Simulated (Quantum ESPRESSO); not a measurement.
Ni3Se2, 5 atoms in the cell. The structure is trigonal, space group R32 (No. 155). Conventional cell: a = 6.030 Å, b = 6.030 Å, c = 7.260 Å, α = 90.00°, β = 90.00°, γ = 120.00°. Se (site symmetry 3) is surrounded by 6 Ni at 2.36 to 2.38 Å. Around Ni (site symmetry 2) lie 4 Se at 2.36 to 2.38 Å and 4 Ni at 2.57 to 2.61 Å. 

| Property | Result |
| --- | --- |
| Program | Quantum ESPRESSO 7.5 |
| Task | single point |
| Functional | PBE |
| Potentials or basis | SSSP 1.3 efficiency PBE |
| Cutoff | 748 eV |
| Density cutoff | 5987 eV |
| k mesh | 6 × 6 × 6 |
| Occupations | fermi-dirac, width 0.05 eV |
| Spin | collinear spin, ferromagnetic start |
| Starting moments | [0.0, 0.0, 1.0, 1.0, 1.0] μB |
| Mixing beta | 0.3 |
| Most SCF iterations | 120 |
| SCF threshold | 1e-09 Ry |

Potentials or basis: SSSP 1.3 efficiency PBE.

Run with:

```sh
$ OMP_NUM_THREADS=1 python run.py
```

Hardware: 2 MPI ranks on Intel(R) Xeon(R) 6975P-C (Granite Rapids), with other jobs on the host.

Task: How long does it take, and how much memory?

Result: It took 2.2 min on 2 MPI ranks on Intel(R) Xeon(R) 6975P-C (Granite Rapids), on a shared host, peak memory 0.6 GiB a rank. Counts: scf iterations 18, k pools 2, bands 47, k points 32, g dense 80107.
